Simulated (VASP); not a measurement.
Runs of VASP 6.6.1 on FeI2. The structure is trigonal, space group P-3m1 (No. 164). Conventional cell: a = 4.040 Å, b = 4.040 Å, c = 6.750 Å, α = 90.00°, β = 90.00°, γ = 120.00°. I (site symmetry 3m) is surrounded by 3 Fe at 2.88 Å. Fe (site symmetry -3m) is surrounded by 6 I at 2.88 Å. 

| level | gap on the mesh (eV) | pressure (GPa) | moment (μB) | relaxed volume (Å³/atom) | largest force (eV/Å) |
| --- | --- | --- | --- | --- | --- |
| BEEF-vdW | none | 0.0 | 4.00 | (a) | 0.01 |
| optPBE-vdW | none | 0.1 | 4.00 | 32.35 | 0.02 |
| vdW-DF | none | 0.0 | 4.00 | 34.83 | - |
| vdW-DF2 | none | 0.0 | 4.00 | 35.29 | - |
| vdW-DF-cx | none | 0.0 | 4.00 | 29.68 | 0.02 |
| optB88-vdW | none | 0.0 | 4.00 | 31.20 | - |
| optB86b-vdW | none | 0.0 | 4.00 | (b) | - |

Alike in all rows: task relaxation of cell and atoms; potentials or basis VASP PAW PBE potentials, release 64 (I, Fe); spin collinear, ferromagnetic start; cell relaxed; k mesh 8 × 8 × 4; cutoff (eV) 600; smearing fermi-dirac 0.05 eV.

Q: Fill in the values left out.

A: (a) 34.63; (b) 30.37.

Caveats: the PAW data sets were made with another functional, which shifts forces and pressure a little; semilocal functionals often make such compounds metallic where correlation or magnetic order opens a gap, which also shifts bond lengths; the volume moved by +11 % from the deposited cell, more than functionals usually miss (some runs).

A k mesh can miss the band edges, and the runs leave out spin-orbit coupling on I.

A gap of «none» marks a metal or a gap under the smearing width.

Runs at the PBE level aren't shown here.

Wall time of the runs with 3 atoms in the input: vdW-DF-cx cell relaxation, 13 min; optPBE-vdW cell relaxation, 16 min; optB86b-vdW cell relaxation, 18 min; optB88-vdW cell relaxation, 19 min; vdW-DF2 cell relaxation, 20 min; vdW-DF cell relaxation, 22 min; BEEF-vdW cell relaxation, 23 min. They ran on one MPI rank of Intel Xeon 6975P-C (Granite Rapids). Launch command: `mpirun -np 1 vasp_std > vasp.out`. Each time covers all that its run computed. The hosts were shared with other jobs.
